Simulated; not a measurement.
The system is HfS2.

```xyz
3
Lattice="3.6397 0.0000 0.0000 -1.8198 3.1520 0.0000 0.0000 0.0000 6.0556" Properties=species:S:1:pos:R:3 pbc="T T T"
Hf    0.0000    0.0000    0.0000
S     0.0000    2.1014    1.4294
S     1.8198    1.0507    4.6262
```

The cell is a database's computed one.

```yaml
Program: an electronic-structure code
Task: relaxation of cell and atoms
Functional: PBEsol
Dispersion: D4
Potentials_or_basis: built-in PAW
Cutoff: "420 eV (not typed: the program's choice for these potentials)"
k_mesh: 8 × 8 × 5
Occupations: fermi-dirac, width 0.05 eV
Spin: no spin polarisation
```

At the start: volume 23.16 Å³/atom.

Q: How do energy, volume and symmetry change on relaxing?

A: It ends after 6 steps and the volume is 21.08 Å³/atom (-9.0 %); space group P-3m1 (No. 164, to 0.05 Å).

The path:
| step | energy change (eV) | largest force (eV/Å) | volume (Å³) |
| --- | --- | --- | --- |
| 1 | 0.0000 | 0.0111 | 69.47 |
| 2 | -0.0097 | 0.2655 | 62.31 |
| 3 | -0.0428 | 0.0326 | 64.32 |
| 4 | -0.0457 | 0.0107 | 63.28 |
| 5 | -0.0458 | 0.0002 | 63.25 |
| 6 | -0.0450 | 0.0002 | 63.25 |

Final structure:
```
Hf S
1.0
     3.57273    0.00000    0.00000
    -1.78636    3.09407    0.00000
     0.00000    0.00000    5.72184
Hf S
1 2
Direct
  0.00000 0.00000 0.00000
  0.33333 0.66667 0.25411
  0.66667 0.33333 0.74589
```

Caveat: the plane-wave basis is chosen anew once the cell has moved, so the energies of steps on either side of that aren't comparable; the PAW data sets come from PBE, with cores solved anew for the run's functional, which leaves a small shift of forces and pressure.

The PBEsol+D4 cell relaxation behind this (3 atoms in its input) took 13 s (wall time) on 2 threads of Arm Neoverse V1, with a peak memory of 0.38 GiB. Command: `dft run input.yaml --threads 2 --pin off --max-ram 5120MiB --backend cpu --events-out ev --progress --plain --runs-dir out`. The host was shared, so the time is rough. The program was a development build.
